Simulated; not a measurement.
This script for a projected density of states of CdTe, space group Cmcm with the Python package of the program (0.2.0) holds a mistake.

`pdos.py`
```python
import dft as az
import numpy as np

structure = (
    az.Lattice.from_parameters(6.130582, 6.189218, 6.090652, alpha=90, beta=90, gamma=90)
    .space_group(63, hermann_mauguin="Cmcm")
    .atom("Cd", (0.5, 0.22297, 0.75))
    .atom("Te", (0.5, 0.733863, 0.75))
    .primitive()
)

base = (
    structure.calculation()
    .kpoints(mesh=(6, 6, 4))
    .occupations("fixed")
    .basis(550)
    .functional("pbesol")
    .scf(extra_bands=14)
    .density_of_states(projected=True, energy_step=0.1)
)
outcome = base.run(threads=1, backend="cpu")
data = outcome.report

dos = outcome.density_of_states()
energy = np.asarray(dos.energies_ev) - dos.fermi_ev
curves = {}
for site in outcome.projected_density_of_states().sites:
    for shell in site.shells:
        weight = sum(np.sum(curve.g_bin_mean_per_ev, axis=0) for curve in shell.curves)
        name = f"{site.species} {shell.label}"
        curves[name] = curves.get(name, 0) + weight

step = energy[1] - energy[0]
windows = [(-10, -5), (-5, 0), (0, 6)]
print("states by shell in windows of E - E_F (eV):", windows)
for name, g in curves.items():
    print(f"{name:8s}", " ".join(f"{step * g[(energy >= a) & (energy < b)].sum():8.3f}" for a, b in windows))
filled = (energy < 0) & (energy > -10)
for name, g in curves.items():
    if g[filled].sum() * step > 0.5:
        print(f"centre of {name}: {np.average(energy[filled], weights=g[filled]):.2f} eV")
```

`python pdos.py` gives:
```text
RunWarning: iter 1: σ=0 fill of 36 bands saw a band overlap (occupied 9.7647 eV > unoccupied 8.3821 eV) — on an unconverged iterate often a transient of an unconverged empty band; one that stands at [...]
RunWarning: the bands overlap at the fill by count (36 filled at each k-point of a channel): the highest filled level, 9.734185 eV at k-index 6, stands 1.3865 eV over the lowest empty one, 8.347726 [...]
states by shell in windows of E - E_F (eV): [(-10, -5), (-5, 0), (0, 6)]
Cd 4S       0.000    0.003    0.004
Cd 5S       0.038    1.565    1.861
Cd 4P       0.000    0.011    0.001
Cd 4D      19.349    0.245    0.023
Te 5S       0.319    0.257    0.111
Te 5P       0.288    9.598    1.659
Te 4D       0.001    0.001    0.001
centre of Cd 5S: -3.69 eV
centre of Cd 4D: -8.18 eV
centre of Te 5S: -5.94 eV
centre of Te 5P: -2.28 eV
```
(Warnings from the package without file and line, shortened.)

No error stopped it. What is wrong with the input all the same?

The fault: fixed occupations, though the bands overlap at this level of theory. Mended:

```diff
--- before
+++ after
@@ -14,3 +14,3 @@
     .kpoints(mesh=(6, 6, 4))
-    .occupations("fixed")
+    .occupations("fermi_dirac", width=0.1)
     .basis(550)
```

With that change:

```console
$ python pdos.py
states by shell in windows of E - E_F (eV): [(-10, -5), (-5, 0), (0, 6)]
Cd 4S       0.000    0.003    0.004
Cd 5S       0.035    1.541    1.885
Cd 4P       0.000    0.011    0.001
Cd 4D      19.365    0.254    0.024
Te 5S       0.296    0.252    0.111
Te 5P       0.293    9.624    1.632
Te 4D       0.001    0.001    0.001
centre of Cd 5S: -3.67 eV
centre of Cd 4D: -8.07 eV
centre of Te 5S: -5.81 eV
centre of Te 5P: -2.26 eV
```

Caveats:
- The mesh is modest for a metal, so energies can be off by several to tens of meV an atom and pressures by half a GPa or more; differences at equal mesh fare better.
- The structure comes from a database of computed cells and needn't be a stable or known phase.
- Curves are summed over the cell's atoms. Only shells that the potentials hold have channels, so projections don't add up to the total, least of all where a shell is missing (p of most metals); heights and places of peaks move with the mesh.
- The density of states is complete only as far up as bands were computed.
- A band centre counts only the states inside the window taken.
- The whole script took 22 s on 1 thread of Arm Neoverse V1, on a shared host, peak memory 0.58 GiB.
